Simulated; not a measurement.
NaTiO2:

```
Ti Na O
1.0
     1.50659    0.86983    5.39905
    -1.50659    0.86983    5.39905
     0.00000   -1.73966    5.39905
Ti Na O
1 1 2
Direct
  0.50000 0.50000 0.50000
  0.00000 0.00000 0.00000
  0.23620 0.23620 0.23620
  0.76380 0.76380 0.76380
```

The cell comes from a database or a generator and needn't be the stable form of this composition.

* Program: an electronic-structure code
* Task: relaxation of cell and atoms
* Functional: PBEsol
* Potentials or basis: built-in PAW
* Cutoff: 420 eV (not typed: the program's choice for these potentials)
* k mesh: 10 × 10 × 10
* Occupations: fermi-dirac, width 0.05 eV
* Spin: no spin polarisation

At the start: volume 10.61 Å³/atom.

**Question.** Where does the relaxation end?

**Answer.** It ends after 7 steps and the volume is 10.34 Å³/atom (-2.5 %); space group R-3m (No. 166, to 0.05 Å).

The path:
| step | energy change (eV) | largest force (eV/Å) | volume (Å³) |
| --- | --- | --- | --- |
| 1 | 0.0000 | 0.0313 | 42.45 |
| 2 | -0.0328 | 0.1730 | 41.69 |
| 3 | -0.0380 | 0.0114 | 41.50 |
| 4 | -0.0383 | 0.0090 | 41.43 |
| 5 | -0.0357 | 0.0084 | 41.43 |
| 6 | -0.0359 | 0.0056 | 41.37 |
| 7 | -0.0357 | 0.0056 | 41.37 |

Final structure:
```
CELL_PARAMETERS angstrom
1.47634 0.85237 5.47956
-1.47634 0.85237 5.47956
0.00000 -1.70473 5.47956
ATOMIC_POSITIONS crystal
Ti 0.50000 0.50000 0.50000
Na 0.00000 0.00000 0.00000
O 0.23655 0.23655 0.23655
O 0.76345 0.76345 0.76345
```

Caveat: the plane-wave basis is chosen anew once the cell has moved, so the energies of steps on either side of that aren't comparable; the pressure holds a Pulay correction of +0.6 GPa for the finite cutoff; an odd number of electrons without spin polarisation forces a metal; a magnetic or distorted state may lie lower; the PAW data sets come from PBE, with cores solved anew for the run's functional, which leaves a small shift of forces and pressure.

Cost: the PBEsol cell relaxation behind this (4 atoms in its input) took 45 s (wall time) on 2 threads of AMD EPYC 7571, with a peak memory of 0.47 GiB. Launch command: `dft run input.yaml --threads 2 --pin off --max-ram 5632MiB --backend cpu --events-out ev --progress --plain --runs-dir out`. The host was shared, so the time is rough. The program was a development build.
